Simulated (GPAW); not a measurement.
# MgSc (Pm-3m) in GPAW: single point with PBE

Aim: the single point of MgSc with PBE.

All numbers are computed with GPAW 26.7.0; they aren't measurements. Logs are shortened: lines on timing, memory, paths and dates and some standing lists are left out, and cuts for length are marked. The log counts tension as positive stress, the text compression.

**1. The crystal as given**

It takes space group Pm-3m (No. 221, cubic). Conventional cell: a = 3.596 Å, b = 3.596 Å, c = 3.596 Å, α = 90.00°, β = 90.00°, γ = 90.00°. Sc (site symmetry m-3m) has 8 Mg at 3.11 Å as nearest neighbours. Mg (site symmetry m-3m) is surrounded by 8 Sc at 3.11 Å.

The cell comes from a database or a generator and needn't be the stable form of this composition.

**2. Single point, PBE**

POSCAR reads:

```
MgSc
1.0
    3.5964512400      0.0000000000      0.0000000000
    0.0000000000      3.5964512400      0.0000000000
    0.0000000000      0.0000000000      3.5964512400
Sc Mg
1 1
Direct
    0.5000000000      0.5000000000      0.5000000000
    0.0000000000      0.0000000000      0.0000000000
```

Potentials or basis: GPAW PAW data sets (gpaw-data 1.2.1), pw.

Run with:

```
> OMP_NUM_THREADS=1 gpaw run POSCAR -p 'mode=PW(800),xc=PBE,kpts={size:(7,7,7),gamma:True},occupations={name:fermi-dirac,width:0.05},nbands=21,convergence={density:1e-05,energy:1e-05},maxiter=150,txt=gpaw.txt' --properties efs -w gs.gpw
```

The program printed:

```text
__  _  _
 | _ |_)|_||  |
 |__||  | ||/\| - 26.7.0

Input parameters:
  mode=PW(ecut=800.0),
  convergence={'density': 1e-05, 'energy': 1e-05},
  kpts=MonkhorstPack(size=[7, 7, 7], gamma=True),
  maxiter=150,
  nbands=21,
  occupations=Occupations(name='fermi-dirac', width=0.05),
  xc=XC(name='PBE')

Diagonalizing LCAO Hamiltonian
Converting LCAO to pw mode
   .--------.
  /|        |
 * |        |
 | |  Sc    |
 | .--------.
 |/        /
 Mg-------*

Atoms  # Å, Bohr magnetons
|   | symbol |        x |        y |        z |    initial magnetic moments |
|---|--------|----------|----------|----------|-----------------------------|
| 0 |     Sc | 1.798226 | 1.798226 | 1.798226 | ( 0.0000,  0.0000,  0.0000) |
| 1 |     Mg | 0.000000 | 0.000000 | 0.000000 | ( 0.0000,  0.0000,  0.0000) |

Unit cell  # Å
| periodic |        x |        y |        z |  lengths |    angles |
|----------|----------|----------|----------|----------|-----------|
|      yes | 3.596451 | 0.000000 | 0.000000 | 3.596451 | 90.000000 |
|      yes | 0.000000 | 3.596451 | 0.000000 | 3.596451 | 90.000000 |
|      yes | 0.000000 | 0.000000 | 3.596451 | 3.596451 | 90.000000 |

Number of symmetries: 48
Symmetry operations  # r_c * U_cc + t_c -> r_c
|    | kind |            matrix            |
|----|------|------------------------------|
|  0 |  E   |  1, 0, 0,  0, 1, 0,  0, 0, 1 |
|  1 |  σ   |  1, 0, 0,  0, 1, 0,  0, 0,-1 |
|  2 |  σ   |  1, 0, 0,  0, 0, 1,  0, 1, 0 |
|  3 |  C4  |  1, 0, 0,  0, 0, 1,  0,-1, 0 |
|  4 |  C4  |  1, 0, 0,  0, 0,-1,  0, 1, 0 |
|  5 |  σ   |  1, 0, 0,  0, 0,-1,  0,-1, 0 |
|  6 |  σ   |  1, 0, 0,  0,-1, 0,  0, 0, 1 |
|  7 |  C2  |  1, 0, 0,  0,-1, 0,  0, 0,-1 |
|  8 |  σ   |  0, 1, 0,  1, 0, 0,  0, 0, 1 |
|  9 |  C2  |  0, 1, 0,  1, 0, 0,  0, 0,-1 |
| 10 |  C3  |  0, 1, 0,  0, 0, 1,  1, 0, 0 |
| 11 |  S6  |  0, 1, 0,  0, 0, 1, -1, 0, 0 |
| 12 |  S6  |  0, 1, 0,  0, 0,-1,  1, 0, 0 |
| 13 |  C3  |  0, 1, 0,  0, 0,-1, -1, 0, 0 |
| 14 |  C4  |  0, 1, 0, -1, 0, 0,  0, 0, 1 |
| 15 |  S4  |  0, 1, 0, -1, 0, 0,  0, 0,-1 |
| 16 |  C3  |  0, 0, 1,  1, 0, 0,  0, 1, 0 |
| 17 |  S6  |  0, 0, 1,  1, 0, 0,  0,-1, 0 |
| 18 |  σ   |  0, 0, 1,  0, 1, 0,  1, 0, 0 |
| 19 |  C4  |  0, 0, 1,  0, 1, 0, -1, 0, 0 |
| 20 |  C2  |  0, 0, 1,  0,-1, 0,  1, 0, 0 |
| 21 |  S4  |  0, 0, 1,  0,-1, 0, -1, 0, 0 |
| 22 |  S6  |  0, 0, 1, -1, 0, 0,  0, 1, 0 |
| 23 |  C3  |  0, 0, 1, -1, 0, 0,  0,-1, 0 |
| 24 |  S6  |  0, 0,-1,  1, 0, 0,  0, 1, 0 |
| 25 |  C3  |  0, 0,-1,  1, 0, 0,  0,-1, 0 |
| 26 |  C4  |  0, 0,-1,  0, 1, 0,  1, 0, 0 |
| 27 |  σ   |  0, 0,-1,  0, 1, 0, -1, 0, 0 |
| 28 |  S4  |  0, 0,-1,  0,-1, 0,  1, 0, 0 |
| 29 |  C2  |  0, 0,-1,  0,-1, 0, -1, 0, 0 |
| 30 |  C3  |  0, 0,-1, -1, 0, 0,  0, 1, 0 |
| 31 |  S6  |  0, 0,-1, -1, 0, 0,  0,-1, 0 |
| 32 |  C4  |  0,-1, 0,  1, 0, 0,  0, 0, 1 |
| 33 |  S4  |  0,-1, 0,  1, 0, 0,  0, 0,-1 |
| 34 |  S6  |  0,-1, 0,  0, 0, 1,  1, 0, 0 |
| 35 |  C3  |  0,-1, 0,  0, 0, 1, -1, 0, 0 |
| 36 |  C3  |  0,-1, 0,  0, 0,-1,  1, 0, 0 |
| 37 |  S6  |  0,-1, 0,  0, 0,-1, -1, 0, 0 |
| 38 |  σ   |  0,-1, 0, -1, 0, 0,  0, 0, 1 |
| 39 |  C2  |  0,-1, 0, -1, 0, 0,  0, 0,-1 |
| 40 |  σ   | -1, 0, 0,  0, 1, 0,  0, 0, 1 |
| 41 |  C2  | -1, 0, 0,  0, 1, 0,  0, 0,-1 |
| 42 |  C2  | -1, 0, 0,  0, 0, 1,  0, 1, 0 |
| 43 |  S4  | -1, 0, 0,  0, 0, 1,  0,-1, 0 |
| 44 |  S4  | -1, 0, 0,  0, 0,-1,  0, 1, 0 |
| 45 |  C2  | -1, 0, 0,  0, 0,-1,  0,-1, 0 |
| 46 |  C2  | -1, 0, 0,  0,-1, 0,  0, 0, 1 |
| 47 |  i   | -1, 0, 0,  0,-1, 0,  0, 0,-1 |

BZ-sampling:
  Number of BZ points: 343
  Number of IBZ points: 20

  Monkhorst-Pack size: [7, 7, 7]
  Monkhorst-Pack shift: [0, 0, 0]

K-points  # in reciprocal-cell coordinates
|     |                                coordinates |     weight |
|-----|--------------------------------------------|------------|
|   0 | (  0.00000000,   0.00000000,   0.00000000) | 0.00291545 |
|   1 | (  0.14285714,   0.00000000,   0.00000000) | 0.01749271 |
|   2 | (  0.14285714,   0.14285714,   0.00000000) | 0.03498542 |
|   3 | (  0.14285714,   0.14285714,   0.14285714) | 0.02332362 |
|   4 | (  0.28571429,   0.00000000,   0.00000000) | 0.01749271 |
|   5 | (  0.28571429,   0.14285714,   0.00000000) | 0.06997085 |
|   6 | (  0.28571429,   0.14285714,   0.14285714) | 0.06997085 |
|   7 | (  0.28571429,   0.28571429,   0.00000000) | 0.03498542 |
|   8 | (  0.28571429,   0.28571429,   0.14285714) | 0.06997085 |
|   9 | (  0.28571429,   0.28571429,   0.28571429) | 0.02332362 |
| ... |                                            |            |
|  19 | (  0.42857143,   0.42857143,   0.42857143) | 0.02332362 |

Plane wave coefficients: 2417
Cutoff: 800.0 eV

Spin-components: 1 (collinear spins)
Bands:           21
Projectors:      11
Spin-degeneracy: 2
Datatype:        complex128

Parallelization:
  kpt:    1
  domain: 1
  band:   1

Density:
  Valence electrons: 21.0
  Components: 1
  Grid points: [24 24 24]
  Charge: 0.0  # |e|

Potential:
  Grid points: [24 24 24]

species:
  Sc:
    name:    Scandium
    Z:       21.0
    valence: 11
    core:    10
    charge:  0.0  # [|e|]
    compensation charges:
      type: gauss
      rc: 0.39  # [Å]
      lmax: 2
    cutoffs:
      filter: 2.14  # [Å]
      core: 1.08  # [Å]
    projectors
    | kind |    occ | energy [eV] | rcut [Å] |
    |------|--------|-------------|----------|
    |   3s |  2.000 |     -55.031 |    1.228 |
    |   4s |  2.000 |      -4.183 |    1.228 |
    |   3p |  6.000 |     -33.625 |    1.281 |
    |   4p |  0.000 |      -1.467 |    1.281 |
    |   3d |  1.000 |      -3.233 |    1.196 |
    |    d |        |      23.979 |    1.196 |

    Using partial waves for Sc as LCAO basis

  Mg:
    name:    Magnesium
    Z:       12.0
    valence: 10
    core:    2
    charge:  0.0  # [|e|]
    compensation charges:
      type: gauss
      rc: 0.33  # [Å]
      lmax: 2
    cutoffs:
      filter: 1.86  # [Å]
      core: 0.54  # [Å]
    projectors
    | kind |    occ | energy [eV] | rcut [Å] |
    |------|--------|-------------|----------|
    |   2s |  2.000 |     -79.840 |    1.090 |
    |   3s |  2.000 |      -4.705 |    1.090 |
    |   2p |  6.000 |     -46.613 |    1.085 |
    |   3p |  0.000 |      -1.330 |    1.085 |
    |    d |        |       0.000 |    1.037 |

    Using partial waves for Mg as LCAO basis

Reference energy: -26238.528009  # eV

eigensolver:
  PPCG
  Converge bands: occupied
  niter=2

density mixing:
  MSR1-Mixer
  Pratt-step length: 0.05
  Maximum mixing coefficient: 0.75
  Old densities: 10
  SVD Regularization: 0.005
  Good broyden scale: 1.0
  Trust region scale: 1.0
  Backstep threshold: 4.0
  History deletion threshold: 6.0
  Fourier metric: weight=20.0, sigma=0.015

occupation numbers:
  Fermi-Dirac:
    width: 0.0500  # eV

poisson solver:
  ecut: 6400.0  # eV

xc functional:
  name: PBE with 2 nearest neighbor stencil

convergence criteria:
- Maximum integral of absolute [dens]ity change: 1e-05 electrons / valence electron
- Maximum [total energy] change in last 3 cyles: 1e-05 eV / valence electron
- Maximum integral of absolute [eigenst]ate change: 4e-08 eV^2 / valence electron
maximum number of iterations: 150

SCF iterations
|iter     | |      energy | eigst |  dens |
|---------|-|-------------|-------|-------|
|iter:   1| |   -6.449753 | +0.32 |       |
|iter:   2| |   -6.437360 | -1.02 | -1.45 |
|iter:   3| |   -6.374908 | -1.73 | -1.49 |
|iter:   4| |   -6.376732 | -2.94 | -1.98 |
|iter:   5| |   -6.377234 | -3.39 | -2.30 |
|iter:   6| |   -6.377193 | -4.90 | -3.24 |
|iter:   7| |   -6.377196c| -6.34 | -3.97 |
|iter:   8| |   -6.377196c| -7.53c| -4.71 |
|iter:   9| |   -6.377196c| -7.86c| -5.25c|

Converged in 9 steps
Energy contributions relative to reference atoms: (reference = -26238.528009)

Energy contributions:
  Kinetic:          -1.967344
  Coulomb:           3.389402
  Zero:              0.138035
  External:          0.000000
  Xc:               -7.928411
  Entropy:          -0.017756
  Spinorbit:         0.000000
  ----------------------------
  Free energy:      -6.386074
  Extrapolated:     -6.377196

dipole moment: (-5.183341, -5.183341, -5.183341)  # |e|*Ang

Fermi level: 4.666
Eigenvalues  # (at kpt = [0.000, 0.000, 0.000])
| band index |      eig [eV] | occ [0-2] |
|------------|---------------|-----------|
|          0 |       -70.495 |     2.000 |
|        ... |               |           |
|          3 |       -37.271 |     2.000 |
|          4 |       -37.271 |     2.000 |
|          5 |       -23.763 |     2.000 |
|          6 |       -23.763 |     2.000 |
|          7 |       -23.763 |     2.000 |
|          8 |        -1.328 |     2.000 |
|          9 |         4.531 |     1.874 |
|         10 |         4.531 |     1.874 |
|         11 |         7.028 |     0.000 |
|         12 |         7.028 |     0.000 |
|         13 |         7.028 |     0.000 |
|         14 |         9.801 |     0.000 |
|         15 |         9.801 |     0.000 |
|         16 |         9.801 |     0.000 |
|         17 |        13.045 |     0.000 |
|         18 |        13.045 |     0.000 |
|        ... |               |           |
|         20 |        21.032 |     0.000 |

No gap
No difference between direct/indirect transitions

Forces  # eV/Ang
|       x |        y |       z |
|---------|----------|---------|
| 0.00000 |  0.00000 | 0.00000 |  # Sc   0
| 0.00000 | -0.00000 | 0.00000 |  # Mg   1

Stress tensor  # eV/Ang^3
|        x |        y |        z |
|----------|----------|----------|
| 0.000661 | 0.000000 | 0.000000 |
| 0.000000 | 0.000661 | 0.000000 |
| 0.000000 | 0.000000 | 0.000661 |

# Writing to gs.gpw (mode='')
```

It took 36 s on 1 thread of AMD EPYC (Zen 3), shared host; peak memory 0.17 GiB.

Results:

| Item | Value |
| --- | --- |
| Free energy | -6.3861 eV |
| Pressure | -0.1 GPa |
| Band gap on the k mesh | none (metal or under the smearing width) |

**3. The reference run**

An earlier run on the cell as given: functional PBE; potentials or basis GPAW PAW data sets (gpaw-data 1.2.1); cutoff 800 eV; basis pw; k mesh 7 × 7 × 7; occupations fermi-dirac, width 0.05 eV; no spin polarisation.

* Pressure: -0.1 GPa
* Band gap on the k mesh: none (metal or under the smearing width)
